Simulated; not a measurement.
# PtTe2: the cell at several levels of theory

Aim: relax PtTe2 in the CdI2-type structure with PBE-D3(BJ) and r2SCAN+rVV10 and see how far the functionals disagree on the cell.

Code: an electronic-structure code. PAW datasets, plane waves, zero pressure. No spin polarisation and no zero-point or thermal motion.

**1. The cell**

This is the cell as the run starts from it, not yet at rest; its lengths are not the crystal's.

It is trigonal, P-3m1 (No. 164); conventional cell a = 4.139 Å, c = 6.396 Å, 31.63 Å³ an atom. Around Pt lie 6 Te at 2.92 Å; around Te lie 3 Pt at 2.92 Å.

As a file:

```cif
data_structure
_symmetry_space_group_name_H-M 'P-3m1'
_symmetry_Int_Tables_number 164
_cell_length_a 4.1385
_cell_length_b 4.1385
_cell_length_c 6.3963
_cell_angle_alpha 90.000
_cell_angle_beta 90.000
_cell_angle_gamma 120.000
_cell_volume 94.88
loop_
_atom_site_label
_atom_site_type_symbol
_atom_site_symmetry_multiplicity
_atom_site_Wyckoff_symbol
_atom_site_fract_x
_atom_site_fract_y
_atom_site_fract_z
_atom_site_occupancy
Pt1 Pt 1 a 0.00000 0.00000 0.00000 1
Te1 Te 2 d 0.33333 0.66667 0.26291 1
```

**2. PBE-D3(BJ): cell and atoms**

Input file input.yaml:

```yaml
crystal:
  lattice:
    - [4.13854172, 0.0, 0.0]
    - [-2.06927086, 3.5840822641, 0.0]
    - [0.0, 0.0, 6.396293764]
  atoms:
    - { symbol: Pt, position: [0.0, 0.0, 0.0] }
    - { symbol: Te, position: [0.3333333333, 0.6666666667, 0.2629095761] }
    - { symbol: Te, position: [0.6666666667, 0.3333333333, 0.7370904239] }
kpoints:
  mp_grid: { grid: [6, 6, 4] }
hamiltonian:
  xc: pbe
  dispersion: d3bj
scf:
  occupations: { method: fermi_dirac, width: 0.02 }
relax:
  f_tol: 0.005
  cell: {}
output:
  write_density: true
  write_potential: true
  elf: true
  volumetric_format: npy
```

Run with:

```sh
dft run input.yaml --threads 2 --pin off --max-ram 2211MiB --backend cpu --events-out ev --progress --plain --runs-dir out
```

The runs that follow: Relaxation with r2SCAN+rVV10.

**Question.** What will these runs give? Wanted: for each run, a; c; volume; space group; SCF geometries.

As calculated:

```
       level  a (Å)  c (Å)  volume (Å³/atom)  space group  SCF geometries
  PBE-D3(BJ)  4.048  5.137            24.302        P-3m1               8
r2SCAN+rVV10  4.038  5.311            25.001        P-3m1               8
```

In words: From the start to the first minimum the volume moved by -23.2 %. PBE-D3(BJ) gives the smallest cell and r2SCAN+rVV10 the largest; they differ by 2.9 % in volume, a mean of 0.9 % in length. A measured a is 4.0257 Å (“Transport properties of semimetallic transition metal dichalcogenides”, 2018, arxiv:1807.08227); the misses are PBE-D3(BJ) +0.6 %, r2SCAN+rVV10 +0.3 %. 2 values of this kind are on record in papers (4.025 to 4.0257 Å); this one was drawn at random. A measured c is 5.224 Å (quoted in “New three-dimensional dispersion in the type-II Dirac semimetals PtTe2 and PdTe2 revealed through Angle Resolved Photoemission Spectroscopy”, 2024, arxiv:2312.15371); the misses are PBE-D3(BJ) -1.7 %, r2SCAN+rVV10 +1.7 %. 2 values of this kind are on record in papers (5.2235 to 5.224 Å); this one was drawn at random. The calculation is for a static lattice, without the thermal expansion and zero-point motion that a measured cell holds.

**Sources of the measured values.**

From “Transport properties of semimetallic transition metal dichalcogenides”, 2018, arxiv:1807.08227, for a bulk crystal of Te2Pt: lattice constant a 4.0257 Å.

“New three-dimensional dispersion in the type-II Dirac semimetals PtTe2 and PdTe2 revealed through Angle Resolved Photoemission Spectroscopy”, 2024, arxiv:2312.15371 quotes, for a bulk crystal of Te2Pt: lattice constant c 5.224 Å.

Wall times with 3 atoms in the input: PBE-D3(BJ) relaxation, 16 s; r2SCAN+rVV10 relaxation, 49 s. They ran on 2 threads of Arm Neoverse V1. Each time covers all that its run computed. The hosts were shared, so the times are rough. The program was a development build.
